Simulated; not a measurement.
**Structures of TiRh: which is lowest?**

Plane-wave DFT with scalar-relativistic PAW potentials, cutoff 420 eV, Γ-centred meshes chosen by cell and gap, Gaussian smearing with energies taken to zero width. Every cell was relaxed (cell and atoms) in a run of its own, within the symmetry of its start. Functional: PBEsol.

Relaxed structures (starts from databases or built by putting these elements on another compound's sites):
A. P4/mmm, 2 atoms in the computed cell, a = 2.926 Å, c = 3.370 Å; sites (symmetry × multiplicity) Ti 4/mmm × 1, Rh 4/mmm × 1; start: database
B. P6/mmm, 6 atoms in the computed cell, a = 5.329 Å, c = 4.102 Å; sites (symmetry × multiplicity) Rh mmm × 3, Ti -6m2 × 2 + 6/mmm × 1; start: built
C. Pm-3m, 2 atoms in the computed cell, a = 3.071 Å; sites (symmetry × multiplicity) Ti m-3m × 1, Rh m-3m × 1; start: database

Task: Rank them by energy. Could pressure change the order?

Result:
| structure | group | E − E(lowest) (meV/atom) | V (Å³/atom) | gap on mesh (eV) |
| --- | --- | --- | --- | --- |
| A | P4/mmm | 0.0 | 14.43 | 0.00 |
| C | Pm-3m | 20.6 | 14.48 | 0.00 |
| B | P6/mmm | 326 | 16.82 | 0.00 |

A is lowest, 21 meV/atom under C. The lowest is also the densest of these, so pressure wouldn't bring one of the others in at first order. Other structures may lie lower than all of these, and vibrations aren't counted.

Timing: 3 timed runs behind this (PBEsol cell relaxation; inputs of 2 to 6 atoms) took 19 s to 2.2 min of wall time each, on one thread of Arm Neoverse V1 or Arm Neoverse V2 (where recorded). Launch command of the longest: `dft run input.yaml --threads 1 --pin off --max-ram 2560MiB --backend cpu --events-out ev --progress --plain --runs-dir out`. Some hosts were shared, and the program was a development build.
